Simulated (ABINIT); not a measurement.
The system is LaTe.

```
La Te
1.0
     0.00000    3.21800    3.21800
     3.21800    0.00000    3.21800
     3.21800    3.21800    0.00000
La Te
1 1
Direct
  0.00000 0.00000 0.00000
  0.50000 0.50000 0.50000
```

Base run:

| Item | Value |
| --- | --- |
| Program | ABINIT 10.8.3 (patched build) |
| Functional | AM05 |
| Potentials or basis | JTH PAW PBE v2.0 |
| Cutoff | 544 eV |
| k mesh | 7 × 7 × 7 |
| Occupations | fermi-dirac, width 0.05 eV |
| Spin | no spin polarisation |

Its results: band gap on the k mesh none (metal or under the smearing width); pressure -0.9 GPa.

**Question.** The run is repeated on the same cell with these changes: functional from AM05 to PW91. What comes out?

**Answer.** Band gap on the k mesh none (metal or under the smearing width); pressure 1.4 GPa.

PW91 binds less tightly than AM05, so the same cell stands under more pressure.

Caveats: the PAW data sets were made with another functional, which shifts forces and pressure a little; spin-orbit coupling is left out, which moves the levels of the heavy elements.

Wall time of the runs with 2 atoms in the input: AM05 band structure, 98 s; PW91 band structure, 1.8 min. They ran on one thread of Arm Neoverse V1. Launch command: `abinit run.abi > log 2>&1`. Each time covers all that its run computed. The hosts were shared with other jobs, which can slow a run.
